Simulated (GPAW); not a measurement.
Runs of GPAW 26.7.0 on Li2S. Symmetry: Fm-3m, No. 225, cubic system. The conventional cell has a = 5.689 Å, b = 5.689 Å, c = 5.689 Å, α = 90.00°, β = 90.00°, γ = 90.00°. S (site symmetry m-3m) is surrounded by 8 Li at 2.46 Å. Li (site symmetry -43m) is surrounded by 4 S at 2.46 Å. 

```tsv
task	level	potentials or basis	cell	smearing	eigensolver	optimizer	fmax	max steps	target pressure	gap on the mesh (eV)	pressure (GPa)	relaxed volume (Å³/atom)
single point	PBE	GPAW PAW data sets (gpaw-data 1.2.1), pw	as given	gaussian 0.026 eV	-	-	-	-	-	3.38	0.9	-
single point	PBE	GPAW PAW data sets (gpaw-data 1.2.1), pw	as given	gaussian 0.013 eV	-	-	-	-	-	3.38	0.9	-
relaxation of cell and atoms	BLYP+D4	PAW data sets generated in the run's folder for this functional, pw	relaxed to -1 GPa	fermi-dirac 0.05 eV	davidson	BFGS	0.05 eV/Å	60	-1 GPa	3.64	-1.3	-
single point	PBE	GPAW PAW data sets (gpaw-data 1.2.1), pw	as given	gaussian 0.03 eV	-	-	-	-	-	3.38	0.9	-
single point	PBE	GPAW PAW data sets (gpaw-data 1.2.1), pw	as given	gaussian 0.021 eV	-	-	-	-	-	3.38	0.9	-
relaxation of cell and atoms	revPBE+D3(BJ)	the program's PAW data sets (release 1.2.1) made for this functional, pw	relaxed	fermi-dirac 0.05 eV	-	LBFGS	0.02 eV/Å	100	-	3.42	0.0	(b)
band structure	r2SCAN	GPAW PAW data sets (gpaw-data 1.2.1), pw	as given	fermi-dirac 0.05 eV	-	-	-	-	-	3.87	0.6	-
relaxation of cell and atoms	PBEsol+D3(BJ)	PAW data sets generated in the run's folder for this functional, pw	relaxed	fermi-dirac 0.05 eV	-	BFGS	0.02 eV/Å	40	-	3.15	0.0	(a)
```

Alike in all rows: no spin polarisation; k mesh 8 × 8 × 8; cutoff (eV) 800.

Q: Fill in the values left out.

A: (a) 14.29; (b) 14.17.

Caveats: the real-space grid changes only in steps as the cell moves (some runs); the relaxation stopped at its first step, so nothing moved (some runs); the PAW data sets were made with another functional, which shifts forces and pressure a little (some runs).

A k mesh can miss the band edges.

Wall time of the runs with 3 atoms in the input: PBE single point (4 runs), 16 to 17 s each; BLYP+D4 cell relaxation, 22 s; revPBE+D3(BJ) cell relaxation, 59 s; PBEsol+D3(BJ) cell relaxation, 63 s; r2SCAN band structure, 2.7 min. They ran on one thread of Arm Neoverse V1. Each time covers all that its run computed. The hosts were shared with other jobs.
